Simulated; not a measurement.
BCl3 in its lowest state found on the top face of a (100) slab of Al (Fm-3m (No. 225)), 4 planes, outer planes Al (top) and Al (bottom); 1 a cell of 31.72 Å², its atoms last:

```
Al B Cl
1.0
     5.63242    0.00000    0.00000
     0.00000    5.63242    0.00000
     0.00000    0.00000   26.98689
Al B Cl
16 1 3
Direct
  0.25000 0.25000 0.29644
  0.25000 0.75000 0.29644
  0.75000 0.25000 0.29644
  0.75000 0.75000 0.29644
  0.50000 0.50000 0.37023
  0.50000 0.00000 0.37023
  0.00000 0.50000 0.37023
  0.00000 0.00000 0.37023
  0.74963 0.74978 0.44160
  0.74945 0.25062 0.44160
  0.25036 0.74971 0.44156
  0.25030 0.25048 0.44162
  0.00040 0.99999 0.51742
  0.99974 0.50070 0.51777
  0.49968 0.00025 0.51777
  0.50017 0.50004 0.51811
  0.88614 0.12653 0.67563
  0.14948 0.24135 0.65133
  0.76682 0.86495 0.65142
  0.74030 0.27507 0.72358
```

Computed with an electronic-structure code, DFT PBE+D3(BJ), scalar-relativistic, plane waves, PAW. Settings: cutoff 420 eV, Γ-centred mesh 4×4×1 on the computed 20-atom cell, Gaussian smearing of 0.10 eV; no spin polarisation. The cell repeats along c with a dipole correction in the vacuum.

The clean top face has a work function of 4.15 eV. Adsorption changes the slab's dipole along +c by Δp = +0.0345 e·Å a cell (+0.17 D an adsorbate).

(1) What change of work function does the Helmholtz equation give?

(2) How does that compare with the calculation?

(3) What does the sign say about the electrons?

Spin polarisation was left out, and a magnetic state may lie lower.

Answers

(1) A sheet of dipoles makes a step in an electron's potential energy of −e·Δp/(ε0·A), and e/ε0 = 180.95 eV·Å for Δp in e·Å: −180.95 × (0.0345)/31.72 = -0.20 eV. This is the change of φ(top) − φ(bottom). If the bottom face is unmoved, φ(top) becomes 3.95 eV.

(2) φ(top) changes by -0.18 eV and φ(bottom) by +0.01 eV, so their difference changes by -0.19 eV. The bottom face hardly moves.

(3) The change of dipole points out of the surface, so the work function falls. The molecule's own dipole can set this sign. Δp also holds the adsorbate's own dipole and the moves of the surface atoms, so it isn't a charge transfer alone.

Wall time of the runs, where recorded: PBE+D3(BJ) cell relaxation, 2.6 s on 2 threads; PBE+D3(BJ) single point (3 runs, 4 to 20 atoms), 5.6 to 17 s each on 2 threads; PBE+D3(BJ) relaxation (5 runs, 4 to 20 atoms), 14 s to 6.2 min each on 2 to 4 threads. They ran on Arm Neoverse V1 or Intel Xeon 6975P-C (Granite Rapids). Launch command of the longest: `dft run input.yaml --threads 2 --pin off --max-ram 6144MiB --backend cpu --events-out ev --progress --plain --runs-dir out`. Each time covers all that its run computed. The hosts were shared, so the times are rough. The program was a development build.
